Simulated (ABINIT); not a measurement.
# Cr (Im-3m) in ABINIT: equation of state

Aim: energy against volume of Cr in PBE, for its equilibrium volume and stiffness.

Everything below comes from runs of ABINIT 10.8.3 (patched build). Logs are shortened: lines on timing, memory, paths and dates and some standing lists are left out, and cuts for length are marked. The log counts tension as positive stress, the text compression.

## 1. The crystal as given

The structure is cubic, space group Im-3m (No. 229). The conventional cell has a = 2.969 Å, b = 2.969 Å, c = 2.969 Å, α = 90.00°, β = 90.00°, γ = 90.00°. Cr (site symmetry m-3m) has 8 Cr at 2.57 Å as nearest neighbours.

## 2. Equation of state, PBE, collinear spin, ferromagnetic start

run.abi

```
# Datasets: one volume each
ndtset 7
getwfk -1
scalecart1 3*0.9795861087
scalecart2 3*0.9864848297
scalecart3 3*0.9932883884
scalecart4 3*1.0000000000
scalecart5 3*1.0066227096
scalecart6 3*1.0131594038
scalecart7 3*1.0196128224

# Pseudopotentials
pp_dirpath "./"
pseudos "Cr.GGA_PBE-JTH.xml"

# Structure
acell 4.8587547043 4.8587547043 4.8587547043
rprim
    -0.5773502692     0.5773502692     0.5773502692
     0.5773502692    -0.5773502692     0.5773502692
     0.5773502692     0.5773502692    -0.5773502692
ntypat 1
znucl 24
natom 1
typat 1
xred
     0.0000000000     0.0000000000     0.0000000000

# Plane-wave basis
ecut 23.0
pawecutdg 45.0

# k points
kptopt 1
ngkpt 12 12 12
nshiftk 1
shiftk 0.0 0.0 0.0

# Exchange and correlation
ixc 11

# Bands and occupations
nband 12
occopt 3
tsmear 0.05 eV

# Spin
nsppol 2
spinat
     0.0000000000     0.0000000000     3.0000000000

# SCF cycle
nstep 100
tolvrs 1.0e-9

# Output
iomode 3
prtwf 1
prtden 0
prteig 0
prtebands 0
enunit 2
```

Potentials or basis: JTH PAW PBE v2.0.

Launch:

```
$ abinit run.abi > log 2>&1
```

run.abo:

```text
.Version 10.8.3 of ABINIT
 DATASET    1 : space group Im -3 m (#229); Bravais cI (body-center cubic)
================================================================================
 Values of the parameters that define the memory need for DATASET  1.
     intxc =       0    ionmov =       0      iscf =      17    lmnmax =      18
     lnmax =       6     mgfft =      24  mpssoang =       3    mqgrid =    3001
     natom =       1  nloc_mem =       2    nspden =       2   nspinor =       1
    nsppol =       2      nsym =      48    n1xccc =       1    ntypat =       1
    occopt =       3   xclevel =       2
       mpw =         456          nfft =       13824          nkpt =          72
 PAW method is used; the additional fine FFT grid is defined by:
   mgfftf=        30    nfftf =     27000
================================================================================
================================================================================
[... 71 lines left out ...]
 DATASET    7 : space group Im -3 m (#229); Bravais cI (body-center cubic)
================================================================================
 Values of the parameters that define the memory need for DATASET  7.
     intxc =       0    ionmov =       0      iscf =      17    lmnmax =      18
     lnmax =       6     mgfft =      24  mpssoang =       3    mqgrid =    3001
     natom =       1  nloc_mem =       2    nspden =       2   nspinor =       1
    nsppol =       2      nsym =      48    n1xccc =       1    ntypat =       1
    occopt =       3   xclevel =       2
       mpw =         504          nfft =       13824          nkpt =          72
 PAW method is used; the additional fine FFT grid is defined by:
   mgfftf=        30    nfftf =     27000
================================================================================
================================================================================

--------------------------------------------------------------------------------
------------- Echo of variables that govern the present computation ------------
--------------------------------------------------------------------------------
 -outvars: echo values of preprocessed input variables --------
            acell      4.8587547043E+00  4.8587547043E+00  4.8587547043E+00 Bohr
              amu      5.19961000E+01
             ecut      2.30000000E+01 Hartree
           enunit           2
           getwfk          -1
                       outvar_i_n : Printing only first  50 k-points.
              ixc          11
           jdtset        1    2    3    4    5    6    7
                       outvar_i_n : Printing only first  50 k-points.
         kptrlatt       12    0    0      0   12    0      0    0   12
          kptrlen1     5.71148234E+01
          kptrlen2     5.75170537E+01
          kptrlen3     5.79137356E+01
          kptrlen4     5.83050565E+01
          kptrlen5     5.86911939E+01
          kptrlen6     5.90723162E+01
[... 143 lines left out ...]
           tolvrs      1.00000000E-09
           tsmear      1.83746611E-03 Hartree
            typat      1
           useylm           1
                       outvars : Printing only first  50 k-points.
            znucl       24.00000

================================================================================

 chkinp: Checking input parameters for consistency, jdtset=   1.

 chkinp: Checking input parameters for consistency, jdtset=   2.
[... 46 lines left out ...]
 getcut: wavevector=  0.0000  0.0000  0.0000  ngfft=  30  30  30
         ecut(hartree)=     45.000   => boxcut(ratio)=   2.08729

--- Pseudopotential description ------------------------------------------------
- pspini: atom type   1  psp file is ./Cr.GGA_PBE-JTH.xml
 Pseudopotential format is: paw10
 basis_size (lnmax)=  6 (lmn_size= 18), orbitals=   0   0   1   1   2   2
 Spheres core radius: rc_sph= 2.10817612
 Shapefunction is SIN type: shapef(r)=[sin(pi*r/rshp)/(pi*r/rshp)]**2
 Radius for shape functions =  1.80035846
 Compensation charge density is not taken into account in XC energy/potential

   3.78186631E+02                                ecore*ucvol(ha*bohr**3)
--------------------------------------------------------------------------------

================================================================================

--- !BeginCycle
iteration_state: {dtset: 1, }
solver: {iscf: 17, nstep: 100, nline: 4, wfoptalg: 10, }
tolerances: {tolvrs: 1.00E-09, }
...
[... 1487 lines left out ...]
-Cartesian components of stress tensor (GPa)         [Pressure= -3.1785E+01 GPa]
- sigma(1 1)=  3.17853993E+01  sigma(3 2)=  0.00000000E+00
- sigma(2 2)=  3.17853993E+01  sigma(3 1)=  0.00000000E+00
- sigma(3 3)=  3.17853993E+01  sigma(2 1)=  0.00000000E+00

== END DATASET(S) ==============================================================
================================================================================

 -outvars: echo values of variables after computation  --------
            acell      4.8587547043E+00  4.8587547043E+00  4.8587547043E+00 Bohr
           etotal1    -8.7417275283E+01
           etotal2    -8.7416285527E+01
           etotal3    -8.7415087461E+01
           etotal4    -8.7413700505E+01
           etotal5    -8.7412151190E+01
           etotal6    -8.7410455974E+01
           etotal7    -8.7408630991E+01
            fcart1    -0.0000000000E+00 -0.0000000000E+00 -0.0000000000E+00
            fcart2    -0.0000000000E+00 -0.0000000000E+00 -0.0000000000E+00
            fcart3    -0.0000000000E+00 -0.0000000000E+00 -0.0000000000E+00
            fcart4    -0.0000000000E+00 -0.0000000000E+00 -0.0000000000E+00
            fcart5    -0.0000000000E+00 -0.0000000000E+00 -0.0000000000E+00
            fcart6    -0.0000000000E+00 -0.0000000000E+00 -0.0000000000E+00
            fcart7    -0.0000000000E+00 -0.0000000000E+00 -0.0000000000E+00
            rprim1    -5.6556430356E-01  5.6556430356E-01  5.6556430356E-01
                       5.6556430356E-01 -5.6556430356E-01  5.6556430356E-01
                       5.6556430356E-01  5.6556430356E-01 -5.6556430356E-01
[... 17 lines left out ...]
                       5.8867373749E-01  5.8867373749E-01 -5.8867373749E-01
           strten1     5.1368854130E-04  5.1368854130E-04  5.1368854130E-04
                       0.0000000000E+00  0.0000000000E+00  0.0000000000E+00
           strten2     6.3843268970E-04  6.3843268970E-04  6.3843268970E-04
                       0.0000000000E+00  0.0000000000E+00  0.0000000000E+00
           strten3     7.4966099669E-04  7.4966099669E-04  7.4966099669E-04
                       0.0000000000E+00  0.0000000000E+00  0.0000000000E+00
           strten4     8.4880687425E-04  8.4880687425E-04  8.4880687425E-04
                       0.0000000000E+00  0.0000000000E+00  0.0000000000E+00
           strten5     9.3547944221E-04  9.3547944221E-04  9.3547944221E-04
                       0.0000000000E+00  0.0000000000E+00  0.0000000000E+00
           strten6     1.0124721984E-03  1.0124721984E-03  1.0124721984E-03
                       0.0000000000E+00  0.0000000000E+00  0.0000000000E+00
           strten7     1.0803637622E-03  1.0803637622E-03  1.0803637622E-03
                       0.0000000000E+00  0.0000000000E+00  0.0000000000E+00
 Calculation completed.
```

Wall time 4.9 min (1 thread of Arm Neoverse V1, shared host); peak memory 0.16 GiB.

What came out:

* Equilibrium volume: 11.50 Å³/atom (rough: see the caveat)
* Bulk modulus: 251 GPa (rough)

Energy against volume, from the lowest point:
| volume (Å³/atom) | energy (meV/atom) |
| --- | --- |
| 12.299 | 0.00 |
| 12.561 | 26.93 |
| 12.823 | 59.53 |
| 13.084 | 97.27 |
| 13.346 | 139.43 |
| 13.608 | 185.56 |
| 13.870 | 235.22 |

Caveat: pressures at fixed basis lie under the slope of the energies; the minimum lies near or beyond the end of the volumes run.
